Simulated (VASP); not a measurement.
Runs of VASP 6.6.1 on FeNi (Tetrataenite). Symmetry: P4/mmm, No. 123, tetragonal system. The conventional cell has a = 2.533 Å, b = 2.533 Å, c = 3.582 Å, α = 90.00°, β = 90.00°, γ = 90.00°. Ni (site symmetry 4/mmm) has 8 Fe at 2.53 Å and 4 Ni at 2.53 Å as nearest neighbours. Fe (site symmetry 4/mmm) has 8 Ni at 2.53 Å and 4 Fe at 2.53 Å as nearest neighbours. 

```tsv
task	level	potentials or basis	cell	cutoff (eV)	gap on the mesh (eV)	pressure (GPa)	moment (μB)	relaxed volume (Å³/atom)
band structure	LDA	VASP PAW LDA potentials, release 64 (Ni, Fe)	as given	520	-	-	(b)	-
band structure	PBEsol	VASP PAW PBE potentials, release 64 (Ni, Fe)	as given	520	-	-11.4	(a)	-
relaxation of cell and atoms	PBEsol	VASP PAW PBE potentials, release 64 (Ni, Fe)	relaxed	600	none	-0.1	(c)	10.81
relaxation of cell and atoms	PBE	VASP PAW PBE potentials, release 64 (Ni, Fe)	relaxed	600	none	0.1	3.29	11.32
relaxation of cell and atoms	RPBE	VASP PAW PBE potentials, release 64 (Ni, Fe)	relaxed	600	none	0.0	3.35	11.69
```

Alike in all rows: spin collinear, ferromagnetic start; k mesh 10 × 10 × 8; smearing fermi-dirac 0.05 eV.

**Question.** Fill in the values left out.

**Answer.** (a) 3.30; (b) 3.24; (c) 3.25.

Caveats: the PAW data sets were made with another functional, which shifts forces and pressure a little (some runs).

A gap of «none» marks a metal or a gap under the smearing width.

Wall times with 2 atoms in the input: PBEsol band structure, 43 s; LDA band structure, 50 s; PBE cell relaxation, 74 s; RPBE cell relaxation, 84 s; PBEsol cell relaxation, 2.1 min. They ran on one MPI rank of Intel Xeon 6975P-C (Granite Rapids). Launch command: `mpirun -np 1 vasp_std > vasp.out`. The times give a sense of scale, and aren't a controlled comparison. The hosts were shared with other jobs, which can slow a run.
